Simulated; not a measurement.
A run of the program is set up as follows.

input.yaml

```yaml
crystal:
  lattice:
    - [2.0360825463, 1.1755328062, 12.0049082522]
    - [-2.0360825463, 1.1755328062, 12.0049082522]
    - [0.0, -2.3510656124, 12.0049082522]
  atoms:
    - { symbol: Te, position: [0.88636525, 0.88636525, 0.88636525] }
    - { symbol: Te, position: [0.11363475, 0.11363475, 0.11363475] }
    - { symbol: Ge, position: [0.67776313, 0.67776313, 0.67776313] }
    - { symbol: Ge, position: [0.32223687, 0.32223687, 0.32223687] }
    - { symbol: Ga, position: [0.74540703, 0.74540703, 0.74540703] }
    - { symbol: Ga, position: [0.25459297, 0.25459297, 0.25459297] }
hamiltonian:
  xc: pbe
  pseudopotentials: { kind: paw }
kpoints:
  mp_grid: { grid: [8, 8, 8] }
scf:
  occupations: { method: fermi_dirac, width: 0.05 }
output:
  forces: true
  stress: true
  eigenvalues: true
relax:
  f_tol: 0.01
  max_steps: 40
  cell: { stress_tol: 0.05 }
```

Potentials or basis: built-in PAW.

The run is started by

```console
$ dft run input.yaml --threads 2 --pin off --max-ram 5632MiB --backend cpu --events-out ev --progress --plain --runs-dir out
```

**Question.** Estimate the relaxed volume.

**Answer.** 30.53 Å³/atom.

**Question.** What does it give for the relaxed cell?

**Answer.** a = 12.683 Å, b = 12.683 Å, c = 12.683 Å, α = 18.70°, β = 18.70°, γ = 18.70°.

**Question.** Predict the space group after relaxing (to 0.05 Å).

**Answer.** R-3m (No. 166).

**Question.** Estimate the band gap on the k mesh.

**Answer.** 0.27 eV, direct.

Final structure:
```
Te Ge Ga
1.0
     2.06016    1.18944   12.45806
    -2.06016    1.18944   12.45806
     0.00000   -2.37887   12.45806
Te Ge Ga
2 2 2
Direct
  0.88911 0.88911 0.88911
  0.11089 0.11089 0.11089
  0.67746 0.67746 0.67746
  0.32254 0.32254 0.32254
  0.74355 0.74355 0.74355
  0.25645 0.25645 0.25645
```

Caveat: the plane-wave basis is chosen anew once the cell has moved, so the energies of steps on either side of that aren't comparable; spin-orbit coupling is left out, which moves the levels of the heavy elements. A k mesh can miss the band edges.

Run time: the PBE cell relaxation behind this (6 atoms in its input) took 2.3 min (wall time) on 2 threads of AMD EPYC 7R13 (Zen 3), with a peak memory of 0.84 GiB. The host was shared with other jobs. The program was a development build.
